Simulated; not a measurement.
Input and command of a calculation (plane waves; scalar-relativistic PAW potentials unless the input names others):

```yaml
crystal:
  lattice:
    - [2.4544734329, 0.0, 0.0]
    - [0.0, 2.4544734329, 0.0]
    - [0.0, 0.0, 2.4545839015]
  atoms:
    - { symbol: P, position: [0.0, 0.0, 0.0] }
basis:
  ecutwfc: 420
kpoints:
  mp_grid: { grid: [18, 18, 18] }
hamiltonian:
  xc: pbe
  dispersion: d3bj
scf:
  occupations: { method: gaussian, width: 0.1 }
  mixing: { algorithm: broyden, beta: 1.0, ndim: 1, preconditioner: none }
  max_iter: 50
output:
  forces: true
  eigenvalues: true
  stress: true
relax:
  adjacent_minimum: "off"
  f_tol: 0.01
  max_steps: 30
  cell: { stress_tol: 0.1, fix: [volume] }
```

```bash
dft run input.yaml --threads 1 --pin off --max-ram 2560MiB --backend cpu --events-out ev --progress --plain --runs-dir out
```

Abridged log:
```
Warning: 32 symmetry operations that the atoms keep within the bar at which the run's group was sought (crystal.symmetry.tolerance 1.0e-5, or twice it) were not taken beside the 16 unitary ones that the detection took (of a slab, those that keep its plane). ...
Basis set: ecut = 420 eV, 257 PW (Γ), exchange–correlation on 36×36×36 points (8 copies of the dense FFT grid, shifted against one another)
Bands: 7, of which v1, the nominal top of the filled ones, is band 3 counted from 1 (2 counted from 0)
Symmetry: 16 space group operations
k-points: 550 of 5832
SCF iter   1: F=—  HF=-756.053321 eV  |F-HF|=—  |Δ(HF+E_count)|=         —  Δρ=2.01e-3  dr2=4.45e-4  ethr=1.77e-3  ⟨swp⟩=6.1  Hψ=35719  notcnv=0
SCF iter   2: F=—  HF=-756.053373 eV  |F-HF|=—  |Δ(HF+E_count)|=   5.27e-5  Δρ=4.65e-4  dr2=3.77e-5  ethr=8.89e-6  ⟨swp⟩=2.2  Hψ=9412  notcnv=0  κ⁻¹=1.0e0(r=1)
SCF iter   3: F=—  HF=-756.053356 eV  |F-HF|=—  |Δ(HF+E_count)|=   1.69e-5  Δρ=2.89e-5  dr2=7.52e-8  ethr=2.00e-9  ⟨swp⟩=6.2  Hψ=25517  notcnv=0  κ⁻¹=1.0e0(r=1)
SCF iter   4: F=-756.053356 eV  HF=-756.053356 eV  |F-HF|=4.97e-10  |Δ(HF+E_count)|=   4.19e-8  Δρ=2.08e-6  dr2=6.92e-10  ethr=1.50e-9  ⟨swp⟩=2.4  Hψ=13099  notcnv=0
SCF 1 converged in 4 iterations: F = -756.053356 eV  dr2 = 6.92e-10
relax step   1: F+E_penalty+E_count = -756.05335647 eV  Δ(F+E_penalty+E_count) = +0.000e0 eV  max|allowed force component| = 0.000e0 eV/Å  Δτ_max = 0.0000 Å  P = -6.122 GPa  Ω = 14.787 Å³  fix = [volume]  reactions: volume -6.122 GPa (4 SCF iters, dr2 threshold 1.00e-7 eV, accepted)
Initial density: handed on by an earlier stage of this run
Initial wavefunctions: pseudopotential atomic-orbital guess (no wavefunctions were taken with the density)
SCF iter   1: F=—  HF=-756.053356 eV  |F-HF|=—  |Δ(HF+E_count)|=         —  Δρ=2.03e-6  dr2=6.53e-10  ethr=2.22e-7  ⟨swp⟩=3.4  Hψ=47127  notcnv=0
SCF iter   2: F=—  HF=-756.053356 eV  |F-HF|=—  |Δ(HF+E_count)|=   6.93e-8  Δρ=4.54e-7  dr2=2.35e-11  ethr=1.00e-12  ⟨swp⟩=5.5  Hψ=22955  notcnv=0  κ⁻¹=1.0e0(r=1)
SCF iter   3: F=-756.053356 eV  HF=-756.053356 eV  |F-HF|=1.14e-13  |Δ(HF+E_count)|=  3.41e-13  Δρ=7.23e-8  dr2=8.95e-13  ethr=1.00e-12  ⟨swp⟩=2.2  Hψ=12143  notcnv=0
SCF 2 converged in 3 iterations: F = -756.053356 eV  dr2 = 8.95e-13
SCF converged after 3 iterations
Stability not checked: this state was not tested for a lower state beside it, because the mixer in use, unlike msr1, does not test its closes by its own steps (another_mixer; see scf.mixing.algorithm and scf.lower_state_search)
Free energy (F): -756.053356 eV
Harris-Foulkes:  -756.053356 eV  (|F-HF|=1.14e-13)
Internal energy: -756.051091 eV  (E = F + TS)
E sigma→0 (E₀):  -756.052224 eV
Entropy (-TS):   -0.002265 eV (-2.265 meV/atom)
Fermi energy:    10.700626 eV
  E_disp       = -0.477808  (pairwise vdW)
--- Forces (eV/Å), atoms counted from 1 ---
  atom   1  P      0.00000000     0.00000000     0.00000000
--- Stress (GPa, compression-positive) ---
       -6.121544       0.000000       0.000000
        0.000000      -6.121544       0.000000
        0.000000       0.000000      -6.124180
  P = ⅓ Tr σ = -6.1224 GPa (-61.224 kbar)
--- Relaxed structure (1 steps of the walk, 1 accepted, 1 SCFs on fresh bases) ---
  F+E_penalty+E_count = -756.05335647 eV   max|allowed force component| = 0.000e0 eV/Å   (the final SCF, on the basis selected at the relaxed cell)
  cell:  # Å, volume = 14.7875 Å³
    - [2.4544734329, 0.0, 0.0]
    - [0.0, 2.4544734329, 0.0]
    - [0.0, 0.0, 2.4545839015]
  atoms:
    - { symbol: P, position: [0.0, 0.0, 0.0] }
```

One setting here is unusual or wrong in general: mixing far too strong (scf.mixing: not typed → {"algorithm": "broyden", "beta": 1.0, "ndim": 1, "preconditioner": "none"}). For this cell it did little harm to the result: the run converged in 7 SCF iterations over all its steps (reference: 9) with an energy at zero smearing within 0.01 meV/atom of the reference's, pressure -6.12 GPa, largest force 0.000 eV/Å, no gap on the mesh. A reference run from the same start on usual settings converged, and the end of its own relaxation has pressure -6.12 GPa, largest force 0.000 eV/Å, no gap on the mesh (its cell was held, or driven to that pressure on purpose).

The run took 16 s on 1 thread of Intel(R) Xeon(R) Processor @ 2.70GHz (shared host), peak memory 0.38 GiB.